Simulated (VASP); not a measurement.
Wanted: the native input for a VASP 6.6.1 run.

- Task: relaxation of cell and atoms
- Functional: PBE
- Potentials or basis: VASP PAW PBE potentials, release 64 (Ni)
- Cutoff: 520 eV
- k mesh: 20 × 20 × 20
- Occupations: gaussian, width 0.1 eV
- Spin: no spin polarisation
- Further INCAR settings: ALGO = Normal; EDIFF = 1e-07; IBRION = 2; EDIFFG = -0.002; NSW = 80; ISIF = 3

The structure of Ni lies in POSCAR:

```
Ni                                      
1.0
   -0.0000000000      1.7555863218      1.7555863218
    1.7555863218      0.0000000000      1.7555863218
    1.7555863218      1.7555863218     -0.0000000000
  Ni            
     1
Direct
     0.0000000000000000    0.0000000000000000    0.0000000000000000
```

One way to write it, as run:

INCAR

```
PREC     = Accurate       # precision mode
ENCUT    = 520            # plane-wave cutoff, eV
EDIFF    = 1E-7           # SCF threshold, eV
ISMEAR   = 0              # smearing method
SIGMA    = 0.1            # smearing width, eV
LREAL    = False          # projectors in reciprocal space
LASPH    = True           # aspherical terms in the spheres
NELM     = 60             # most SCF steps
ALGO     = Normal         # electronic algorithm
ISIF     = 3              # what is computed and relaxed
LWAVE    = False          # write WAVECAR
LCHARG   = False          # write CHGCAR
GGA      = PE             # functional
IBRION   = 2              # ionic algorithm
NSW      = 80             # ionic steps
EDIFFG   = -0.002         # ionic threshold
```

KPOINTS

```
Automatic mesh
0
Gamma
  20 20 20
```

Potentials or basis: VASP PAW PBE potentials, release 64 (Ni).

Command:

```sh
$ cat potpaw_PBE.64/Ni/POTCAR > POTCAR
$ mpirun -np 1 vasp_std > vasp.out
```

Results of the run:

```
Relaxed volume                         : 10.82 Å³/atom
Relaxed cell                           : a = 2.483 Å, b = 2.483 Å, c = 2.483 Å, α = 60.00°, β = 60.00°, γ = 60.00°
Space group after relaxing (to 0.05 Å) : Fm-3m (No. 225)
Energy gained by relaxing              : 0.0 meV/atom
Ionic steps                            : 3
Pressure after relaxing                : 0.0 GPa
Band gap on the k mesh                 : none (metal or under the smearing width)
```

Caveat: the run has no spin polarisation.

It took 26 s on 1 thread of Intel(R) Xeon(R) Platinum 8488C (Sapphire Rapids), with other jobs on the host, peak memory 0.14 GiB.
